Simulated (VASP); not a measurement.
# CaF2 (Fluorite) (Fm-3m) in VASP: further runs, part 3 of 3

VASP 6.6.1.

## (6) Dielectric tensor, PBEsol

This run uses another cell than the first one, of 13.09 Å³/atom, 0.984 times its volume.

INCAR reads:

```
ALGO = Fast
EDIFF = 1E-8
ENCUT = 600
GGA = PS
ISIF = 2
ISMEAR = 0
KPAR = 2
LASPH = T
LCHARG = F
LEPSILON = T
LREAL = F
LWAVE = F
NELM = 80
PREC = Accurate
SIGMA = 0.03
```

KPOINTS reads:

```
k-points
0
Monkhorst-Pack
  14 14 14
```

POSCAR reads:

```
CaF2                                    
1.0
    0.0000000000      2.6975524563      2.6975524563
    2.6975524563      0.0000000000      2.6975524563
    2.6975524563      2.6975524563     -0.0000000000
  Ca              F             
     1     2
Direct
     0.0000000000000000    0.0000000000000000    0.0000000000000000
     0.2500000000000000    0.2500000000000000    0.2500000000000000
     0.7500000000000000    0.7500000000000000    0.7500000000000000
```

Potentials or basis: VASP PAW PBE potentials, release 64 (Ca_sv, F).

On the command line:

```sh
> cat potpaw_PBE.64/Ca_sv/POTCAR potpaw_PBE.64/F/POTCAR > POTCAR
> mpirun -np 2 vasp_std > vasp.out
```

OUTCAR:

```text
EDIFF = 1E-8
   ENCUT = 600
   GGA = PS
   ISIF = 2
   ISMEAR = 0
   LASPH = T
   LEPSILON = T
   LREAL = F
   NELM = 80
   PREC = Accurate

 ion  position               nearest neighbor table
   1  0.000  0.000  0.000-   3 2.34   3 2.34   3 2.34   2 2.34   2 2.34   2 2.34   3 2.34   2 2.34

   2  0.250  0.250  0.250-   1 2.34   1 2.34   1 2.34   1 2.34
   3  0.750  0.750  0.750-   1 2.34   1 2.34   1 2.34   1 2.34

  LATTYP: Found a face centered cubic cell.
 ALAT       =     5.3951049126

  Lattice vectors:

 A1 = (   0.0000000000,   2.6975524563,   2.6975524563)
 A2 = (   2.6975524563,   0.0000000000,   2.6975524563)
 A3 = (   2.6975524563,   2.6975524563,   0.0000000000)

Analysis of symmetry for initial positions (statically):
=====================================================================
 Subroutine PRICEL returns:
 Original cell was already a primitive cell.

 Routine SETGRP: Setting up the symmetry group for a
 face centered cubic supercell.

 Subroutine GETGRP returns: Found 48 space group operations
 (whereof 48 operations were pure point group operations)
 out of a pool of 48 trial point group operations.

The static configuration has the point symmetry O_h .

Analysis of symmetry for dynamics (positions and initial velocities):
=====================================================================
 Subroutine PRICEL returns:
 Original cell was already a primitive cell.

 Routine SETGRP: Setting up the symmetry group for a
 face centered cubic supercell.

 Subroutine GETGRP returns: Found 48 space group operations
 (whereof 48 operations were pure point group operations)
 out of a pool of 48 trial point group operations.

The dynamic configuration has the point symmetry O_h .

 Subroutine INISYM returns: Found 48 space group operations
[... 641 lines left out ...]
           0.000000     2.418542     0.000000
          -0.000000     0.000000     2.418542
 ------------------------------------------------------

 Free energy of the ion-electron system (eV)
  ---------------------------------------------------
  ---------------------------------------------------
  free energy    TOTEN  =        -0.15564829 eV

  energy without entropy =       -0.15564829

------------------------ aborting loop because EDIFF is reached ----------------------------------------

--------------------------------------- Ionic step        2  -------------------------------------------

------------------------ aborting loop because EDIFF is reached ----------------------------------------

--------------------------------------- Ionic step        3  -------------------------------------------

 Free energy of the ion-electron system (eV)
  ---------------------------------------------------
  ---------------------------------------------------
  free energy    TOTEN  =        -0.15564830 eV

  energy without entropy =       -0.15564830

------------------------ aborting loop because EDIFF is reached ----------------------------------------

 PIEZOELECTRIC TENSOR FIELD DIRECTION 3  (e Angst)
 -----------------------------------------------------------------------------
     0.00011  0.00000 -0.00000           (  0.00000  0.00000  0.00000)
    -0.00000  0.00011  0.00000           (  0.00000  0.00000  0.00000)
    -0.00000  0.00000 -0.00014           (  0.00000  0.00000 -0.00001)

 PIEZOELECTRIC TENSOR FIELD DIRECTION 3  (C/m^2)
 -----------------------------------------------------------------------------
     0.00004  0.00000 -0.00000
    -0.00000  0.00004  0.00000
    -0.00000  0.00000 -0.00006

 MACROSCOPIC STATIC DIELECTRIC TENSOR (including local field effects in DFT)
 ------------------------------------------------------
           2.324365     0.000000    -0.000000
          -0.000000     2.324365     0.000000
          -0.000000     0.000000     2.324365
 ------------------------------------------------------

 PIEZOELECTRIC TENSOR (including local field effects)  for field in x, y, z        (e  Angst)
          XX          YY          ZZ          XY          YZ          ZX
  --------------------------------------------------------------------------------
  x     0.00000     0.00000     0.00000     0.00000     0.00000     0.00000
  y     0.00000     0.00000     0.00000     0.00000     0.00000     0.00000
  z     0.00000     0.00000     0.00000     0.00000     0.00000     0.00000

 PIEZOELECTRIC TENSOR (including local field effects)  for field in x, y, z        (C/m^2)
          XX          YY          ZZ          XY          YZ          ZX
  --------------------------------------------------------------------------------
  x     0.00000     0.00000     0.00000     0.00000     0.00000     0.00000
  y     0.00000     0.00000     0.00000     0.00000     0.00000     0.00000
  z     0.00000     0.00000     0.00000     0.00000     0.00000     0.00000

 BORN EFFECTIVE CHARGES (including local field effects) (in |e|, cummulative output)
 ---------------------------------------------------------------------------------
 ion    1
    1     2.37466     0.00000     0.00000
    2     0.00000     2.37466     0.00000
    3     0.00000     0.00000     2.37466
 ion    2
    1    -1.18733     0.00000     0.00000
    2     0.00000    -1.18733     0.00000
    3     0.00000     0.00000    -1.18733
 ion    3
    1    -1.18733     0.00000     0.00000
    2     0.00000    -1.18733     0.00000
    3     0.00000     0.00000    -1.18733
```

stdout:

```text
POSCAR found type information on POSCAR CaF
[... 56 lines left out ...]
 num prob  num prob  num prob  num prob  num prob RMM:  29    -0.178999066862E+02   -0.10359E-07
```

Wall time 59 min (2 MPI ranks of Intel Xeon Platinum 8259CL at 2.50GHz (Skylake/Cascade Lake), shared host); peak memory 1.3 GiB.

What came out:

```
Electronic dielectric tensor (diagonal) : 2.32
Born charges (mean of the diagonal)     : Ca +2.37; F -1.19 e
```

Electronic dielectric tensor:
```
2.32 0.00 0.00
0.00 2.32 0.00
0.00 0.00 2.32
```

Born effective charge tensors (e):
atom 1, Ca
```
2.37 0.00 0.00
0.00 2.37 0.00
0.00 0.00 2.37
```
atom 2, F
```
-1.19  0.00  0.00
 0.00 -1.19  0.00
 0.00  0.00 -1.19
```
atom 3, F
```
-1.19  0.00  0.00
 0.00 -1.19  0.00
 0.00  0.00 -1.19
```

Caveat: the PAW data sets were made with another functional, which shifts forces and pressure a little.
